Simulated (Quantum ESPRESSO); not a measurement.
CuO (Tenorite):

```
CELL_PARAMETERS angstrom
2.34465 -1.71340 0.00000
2.34465 1.71340 0.00000
-0.86055 0.00000 5.05944
ATOMIC_POSITIONS crystal
Cu 0.49680 0.00320 0.50000
Cu 0.00320 0.49680 0.00000
O 0.40560 0.57140 0.75370
O 0.57140 0.40560 0.25370
```

Base run:

```yaml
Program: Quantum ESPRESSO 7.5
Functional: PBEsol
Potentials_or_basis: GBRV 1.5 PBEsol
Cutoff: 762 eV
Density_cutoff: 6095 eV
k_mesh: 10 × 10 × 5
Occupations: fermi-dirac, width 0.05 eV
Spin: no spin polarisation
```

Its results: band gap on the k mesh none (metal or under the smearing width); pressure -2.2 GPa; largest force 0.763 eV/Å.

Task: The run is repeated on the same cell with these changes: functional from PBEsol to LDA; potentials or basis from GBRV 1.5 PBEsol to GBRV 1.5 LDA. What comes out?

Result: Band gap on the k mesh none (metal or under the smearing width); pressure -8.7 GPa; largest force 0.793 eV/Å.

Caveats: the run has no spin polarisation; semilocal functionals often make such compounds metallic where correlation or magnetic order opens a gap, which also shifts bond lengths.

Not every run made on this cell is shown here.

Wall times with 4 atoms in the input: LDA band structure, 1.9 min; PBEsol band structure, 2 min. They ran on 2 MPI ranks of Arm Neoverse V2. This isn't a like-for-like benchmark. The hosts were shared, so the times are rough.
